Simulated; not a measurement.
## Settings compared: CsSbO$_{2}$

Input:

```yaml
crystal:
  lattice:
    - [4.014247, 4.84169, 0.0]
    - [4.014247, -4.84169, 0.0]
    - [2.919887, 0.0, -4.690996]
  atoms:
    - { symbol: Cs, position: [0.64782, 0.35218, 0.75] }
    - { symbol: Cs, position: [0.35218, 0.64782, 0.25] }
    - { symbol: Sb, position: [0.08025, 0.91975, 0.75] }
    - { symbol: Sb, position: [0.91975, 0.08025, 0.25] }
    - { symbol: O, position: [0.7868, 0.8742, 0.7015] }
    - { symbol: O, position: [0.1258, 0.2132, 0.7985] }
    - { symbol: O, position: [0.2132, 0.1258, 0.2985] }
    - { symbol: O, position: [0.8742, 0.7868, 0.2015] }
  symmetry: { tolerance: 0.0003 }
kpoints:
  mp_grid: { grid: [3, 3, 4], shift: [0, 0, 0] }
magnetization:
  spin_polarized: false
scf:
  occupations: { method: gaussian, width: 0.0108 }
hamiltonian:
  pseudopotentials: { kind: paw }
  xc: pbe
basis:
  ecutwfc: 420
output:
  forces: true
  stress: true
  eigenvalues: true
  write_density: true
  write_potential: true
  elf: true
  volumetric_format: npy
```

The command:

```bash
dft run input.yaml --threads 1 --pin off --max-ram 2560MiB --backend cpu --events-out ev --progress --plain --runs-dir out
```

Origin of the cell: a database entry, scaled a little.

Output of this run (shortened):

```
SCF iter   1: F=—  HF=-26581.906262 eV  Δρ=1.62e-3  dr2=2.61e-3
SCF iter   2: F=—  HF=-26581.907256 eV  Δρ=8.45e-4  dr2=7.07e-4  defer=43
SCF iter   3: F=—  HF=-26581.908070 eV  Δρ=3.66e-4  dr2=1.98e-4  defer=43
SCF iter   4: F=—  HF=-26581.908135 eV  Δρ=1.12e-4  dr2=2.00e-5  defer=43
SCF iter   5: F=—  HF=-26581.908118 eV  Δρ=6.05e-5  dr2=6.31e-6  defer=43
SCF iter   6: F=—  HF=-26581.908122 eV  Δρ=1.26e-5  dr2=2.56e-7  defer=43
SCF iter   7: F=-26581.908122 eV  HF=-26581.908122 eV  Δρ=3.43e-6  dr2=1.82e-8
SCF 1 converged in 7 iterations: F = -26581.908122 eV  dr2 = 1.82e-8
SCF converged after 7 iterations
Free energy (F): -26581.908122 eV
Harris-Foulkes:  -26581.908122 eV  (|F-HF|=1.23e-8)
Internal energy: -26581.908122 eV  (E = F + TS)
E sigma→0 (E₀):  -26581.908122 eV
Fermi energy:    7.952547 eV
--- Per-component energies (eV) ---
  E_band       = -496.748588
  E_kinetic    = 1410.628102
  E_local      = -7081.104220  (includes V_loc(G=0)·N_el)
  E_nonlocal   = 984.805887
  E_hartree    = 3100.514644
  E_xc         = -925.300244
  E_vxc        = -828.256965  (∫ρ·V_xc dr)
  E_paw        = -19922.971036  (= ΣΔE_a)
  E_vpaw       = -1183.867482  (= ΣTr[D̂ρ^β])
  E_aug_tail   = 0.009703  (compensation charges beyond the density's cutoff)
  E_ewald      = -4148.490958
  E_smearing   = -0.000000  (= −TS)
  Σ components = -26581.908122   (vs F -26581.908122, Δ=0.00e0)
--- Forces (eV/Å), atoms counted from 1 ---
  atom   1  Cs     0.000000     0.035813    -0.000000
  atom   2  Cs     0.000000    -0.035813     0.000000
  atom   3  Sb     0.000000     1.747902    -0.000000
  atom   4  Sb     0.000000    -1.747902     0.000000
  atom   5  O     -0.893327    -0.594463    -0.391838
  atom   6  O      0.893327    -0.594463     0.391838
  atom   7  O      0.893327     0.594463     0.391838
  atom   8  O     -0.893327     0.594463    -0.391838
  max |Σ_I F_I| component: 2.22e-16 eV/Å
--- Stress (GPa, compression-positive) ---
        6.806707       0.000000      -0.439195
        0.000000       5.405220      -0.000000
       -0.439194      -0.000000       6.438683
  P = ⅓ Tr σ = 6.2169 GPa (62.169 kbar)
```

The same input was run again with these changes:

1. `scf.algorithm` default → direct_min
2. `basis.ecutwfc` 420 → "800 eV"
3. `scf.occupations.width` 0.0108 → default; `scf.occupations.method` gaussian → tetrahedron_uncorrected; `scf.n_extra_bands` default → 4
4. `basis.ecutrho_ratio` default → 0; `scf.max_iter` default → 60

```json
{"run": "base", "end": "converged", "SCF iterations": "7", "P (GPa)": "6.22", "max force component (eV/Å)": "1.748", "moment (μB)": "–", "ΔE(σ→0) (meV/atom)": "0"}
{"run": "1", "end": "converged", "SCF iterations": "7", "P (GPa)": "6.22", "max force component (eV/Å)": "1.748", "moment (μB)": "–", "ΔE(σ→0) (meV/atom)": "0.00"}
{"run": "2", "end": "converged", "SCF iterations": "7", "P (GPa)": "6.21", "max force component (eV/Å)": "1.744", "moment (μB)": "–", "ΔE(σ→0) (meV/atom)": "-4.07"}
{"run": "3", "end": "converged", "SCF iterations": "7", "P (GPa)": "6.22", "max force component (eV/Å)": "1.748", "moment (μB)": "–", "ΔE(σ→0) (meV/atom)": "0.00"}
{"run": "4", "end": "input refused", "SCF iterations": "0", "P (GPa)": "–", "max force component (eV/Å)": "–", "moment (μB)": "–", "ΔE(σ→0) (meV/atom)": "–"}
```

Energies are compared only where functional, datasets, charge and starting cell are the same.

Caveats of the base run: no spin-orbit coupling, though heavy elements are present.

Time of the base run: 7.5 s on 1 thread of Arm Neoverse V2, with other jobs on the host, peak memory 0.45 GiB, from the program's own first density.
